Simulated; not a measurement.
SnCl₂: ³⁵Cl NMR of the central transition

Cell: a computed structure from the Materials Project (it need not be an observed phase), taken as it stands.

Space group Pnma (No. 62); a = 8.0636, b = 4.2895, c = 9.6226 Å.

```csv
site,Wyckoff,site symmetry,x,y,z
Sn,4c,.m.,0.7734,0.7500,0.5626
Cl5,4c,.m.,0.5220,0.2500,0.8527
Cl6,4c,.m.,0.1444,0.2500,0.0785
```

One atom of each set is listed.

All values are calculated (DFT, PBE, plane waves and PAW, scalar-relativistic, 420 eV cutoff, Γ-centred 4×7×3 k-points, Fermi–Dirac smearing 0.02 eV), not measured.

³⁵Cl has I = 3/2 and Q = -81.12 mb (Pyykkö 2018); at 11.7 T its Larmor frequency is ν₀ = 48.9 MHz. Only the quadrupole interaction is simulated: positions count from each site's isotropic chemical shift, and shift anisotropy, dipolar and J coupling are left out.

(1) Simulate the second-order pattern (static powder, Gaussian broadening 40 kHz) of site Cl6 (2 Sn at 2.74 Å, angle 103°).

Answers

(1) The calculation gives C_Q = 16.2 MHz and η = 0.54, so ν_Q = 8.08 MHz and the centre of gravity lies at -3005 ppm (-147 kHz).

```tsv
offset (kHz)	height
-752.2	0
-714.6	4
-677.0	26
-639.4	38
-601.8	40
-564.1	41
-526.5	43
-488.9	45
-451.3	48
-413.7	50
-376.0	54
-338.4	58
-300.8	63
-263.2	72
-225.6	89
-187.9	95
-150.3	79
-112.7	72
-75.1	69
-37.5	68
0.2	68
37.8	62
75.4	62
113.0	77
150.6	100
188.3	64
225.9	44
263.5	39
301.1	36
338.7	24
376.4	3
414.0	0
```

At Cl6 V_zz stands upright on the plane of its two bonds (within 1°).

With ν_Q/ν₀ up to 0.17, terms beyond second order are no longer negligible.

Without spin–orbit coupling (the program notes it for Sn) the gradients can shift by some per cent, and by up to a factor of two, as the program warns.

Hardware: 1 thread of Arm Neoverse V2 (aarch64; 32 cores open to the job, memory cap 2.5 GiB, no GPU), a shared host with a load of 0.4 a core. Wall time 43 s, CPU time 43 s, peak memory 0.81 GiB.
